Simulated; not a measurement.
A plane-wave DFT run (scalar-relativistic PAW potentials unless the input names others): input and command.

```yaml
crystal:
  lattice:
    - [3.4726564949, 0.0, 0.0]
    - [0.0, 4.1256905227, 0.0]
    - [0.0, 0.0, 5.894978473]
  atoms:
    - { symbol: Ca, position: [0.0, 0.1444497508, 0.7022960016] }
    - { symbol: Ca, position: [0.0, 0.8555502492, 0.2022960016] }
    - { symbol: F, position: [0.5, 0.0898343689, 0.9882369935] }
    - { symbol: F, position: [0.0, 0.6329321505, 0.8594305952] }
    - { symbol: F, position: [0.0, 0.3670678495, 0.3594305952] }
    - { symbol: F, position: [0.5, 0.9101656311, 0.4882369935] }
basis:
  ecutwfc: 500
kpoints:
  mp_grid: { grid: [8, 6, 4] }
hamiltonian:
  xc: r2scan
scf:
  occupations: { method: gaussian, width: 0.05 }
  mixing: { algorithm: broyden, beta: 1.0, ndim: 1, preconditioner: none }
  max_iter: 100
output:
  forces: true
  eigenvalues: true
  stress: true
```

```bash
dft run input.yaml --threads 1 --pin off --max-ram 2560MiB --backend cpu --events-out ev --progress --plain --runs-dir out
```

Abridged log:
```
Pseudopotentials: kind: paw
Pseudopotential: Ca, paw, valence charge 10, recommended cutoff 500 eV (meta_gga)
Pseudopotential: F, paw, valence charge 7, recommended cutoff 500 eV (meta_gga)
Functional definition: r2SCAN
Crystal: 6 atoms, lattice volume = 84.458 Å³
Basis set: ecut = 500 eV, 2175 PW (Γ), exchange–correlation on 108×128×180 points (64 copies of the dense FFT grid, shifted against one another)
Bands: 30, of which v1, the nominal top of the filled ones, is band 24 counted from 1 (23 counted from 0)
Symmetry: 4 space group operations
Space group: Pmc21 (ITA 26), of the structure as read, at distance tolerance 4.4e-5 Å
k-points: 60 of 192 (time reversal used)
Initial density: superposition of atomic densities (neutral atoms: chi_scale 0, normalization atom), corrected by the library's trained network
Initial wavefunctions: pseudopotential atomic-orbital guess
Functional: x = r2scan, c = r2scan; τ floored in thin density (d = 2e-4 eV/Å³)
SCF iter   1: F=—  HF=-6894.871728 eV  |F-HF|=—  |Δ(HF+E_count)|=         —  Δρ=1.03e-2  dr2=8.60e-2  dr2_τ=1.39e-1  ethr=1.77e-3  ⟨swp⟩=8.7  Hψ=9731  notcnv=0
SCF iter   2: F=—  HF=-6895.082800 eV  |F-HF|=—  |Δ(HF+E_count)|=   2.11e-1  Δρ=2.06e-2  dr2=2.30e-1  dr2_τ=1.79e-2  ethr=1.79e-4  ⟨swp⟩=3.0  Hψ=4239  notcnv=0  defer=106  κ⁻¹=1.0e0(r=1)
SCF iter   3: F=—  HF=-6895.022408 eV  |F-HF|=—  |Δ(HF+E_count)|=   6.04e-2  Δρ=8.35e-3  dr2=3.52e-2  dr2_τ=2.43e-3  ethr=1.79e-4  ⟨swp⟩=3.2  Hψ=3530  notcnv=0  defer=106  κ⁻¹=1.0e0(r=1)
SCF iter   4: F=—  HF=-6895.011560 eV  |F-HF|=—  |Δ(HF+E_count)|=   1.08e-2  Δρ=5.38e-4  dr2=1.80e-4  dr2_τ=3.49e-5  ethr=7.32e-5  ⟨swp⟩=2.0  Hψ=3226  notcnv=0  defer=46  κ⁻¹=1.0e0(r=1)
automatic band count: iteration 4 solves 29 bands in place of 30: the levels show a gap, and the empty bands left out lie too high to hold charge; the band table lists the bands solved (type scf.n_extra_bands for more)
SCF iter   5: F=—  HF=-6895.011498 eV  |F-HF|=—  |Δ(HF+E_count)|=   6.21e-5  Δρ=3.40e-4  dr2=8.20e-5  dr2_τ=1.39e-5  ethr=3.75e-7  ⟨swp⟩=2.0  Hψ=3309  notcnv=0  defer=46  κ⁻¹=1.0e0(r=1)
SCF iter   6: F=—  HF=-6895.011462 eV  |F-HF|=—  |Δ(HF+E_count)|=   3.61e-5  Δρ=2.00e-4  dr2=1.99e-5  dr2_τ=1.42e-6  ethr=1.71e-7  ⟨swp⟩=2.0  Hψ=3180  notcnv=0  defer=46  κ⁻¹=1.0e0(r=1)
SCF iter   7: F=—  HF=-6895.011461 eV  |F-HF|=—  |Δ(HF+E_count)|=   1.32e-6  Δρ=1.75e-4  dr2=1.47e-5  dr2_τ=1.19e-6  ethr=4.15e-8  ⟨swp⟩=2.0  Hψ=2992  notcnv=0  defer=46  κ⁻¹=1.0e0(r=1)
SCF iter   8: F=—  HF=-6895.011456 eV  |F-HF|=—  |Δ(HF+E_count)|=   4.71e-6  Δρ=1.52e-5  dr2=1.68e-7  dr2_τ=2.43e-8  ethr=3.05e-8  ⟨swp⟩=2.0  Hψ=2949  notcnv=0  defer=46  κ⁻¹=1.0e0(r=1)
SCF iter   9: F=—  HF=-6895.011456 eV  |F-HF|=—  |Δ(HF+E_count)|=   7.99e-9  Δρ=1.68e-5  dr2=1.87e-7  dr2_τ=1.92e-8  ethr=2.08e-10  ⟨swp⟩=8.8  Hψ=7877  notcnv=0  κ⁻¹=1.0e0(r=1)
SCF iter  10: F=-6895.011456 eV  HF=-6895.011456 eV  |F-HF|=8.53e-9  |Δ(HF+E_count)|=   6.73e-8  Δρ=4.64e-6  dr2=1.00e-8  dr2_τ=7.96e-10  ethr=2.08e-10  ⟨swp⟩=3.5  Hψ=6879  notcnv=0
SCF 1 converged in 10 iterations: F = -6895.011456 eV  dr2 = 1.00e-8
SCF converged after 10 iterations
Stability not checked: this state was not tested for a lower state beside it, because the mixer in use, unlike msr1, does not test its closes by its own steps (another_mixer; see scf.mixing.algorithm and scf.lower_state_search)
Free energy (F): -6895.011456 eV
Harris-Foulkes:  -6895.011456 eV  (|F-HF|=8.53e-9)
Internal energy: -6895.011456 eV  (E = F + TS)
E sigma→0 (E₀):  -6895.011456 eV
Fermi energy:    6.112567 eV
--- Forces (eV/Å), atoms counted from 1 ---
  atom   1  Ca     0.00000000    -0.01031400     0.28749562
  atom   2  Ca     0.00000000     0.01031400     0.28749562
  atom   3  F      0.00000000     0.02278425    -0.08954411
  atom   4  F      0.00000000    -0.09722245    -0.19794885
  atom   5  F      0.00000000     0.09722245    -0.19794885
  atom   6  F      0.00000000    -0.02278425    -0.08954411
--- Stress (GPa, compression-positive) ---
        0.068526       0.000000       0.000000
        0.000000      -0.575246       0.000000
        0.000000       0.000000       0.725169
  P = ⅓ Tr σ = 0.0728 GPa (0.728 kbar)
```

One setting here is unusual or wrong in general: mixing far too strong (scf.mixing: not typed → {"algorithm": "broyden", "beta": 1.0, "ndim": 1, "preconditioner": "none"}). For this cell it did little harm to the result: the run converged in 10 SCF iterations (reference: 7) with an energy at zero smearing within 0.01 meV/atom of the reference's, pressure 0.07 GPa, largest force 0.288 eV/Å, gap on the mesh 7.07 eV. A reference run from the same start on usual settings converged with pressure 0.07 GPa, largest force 0.288 eV/Å, gap on the mesh 7.07 eV.

It took 29 s on 1 thread of Intel(R) Xeon(R) Platinum 8488C (Sapphire Rapids), with other jobs on the host, peak memory 0.53 GiB.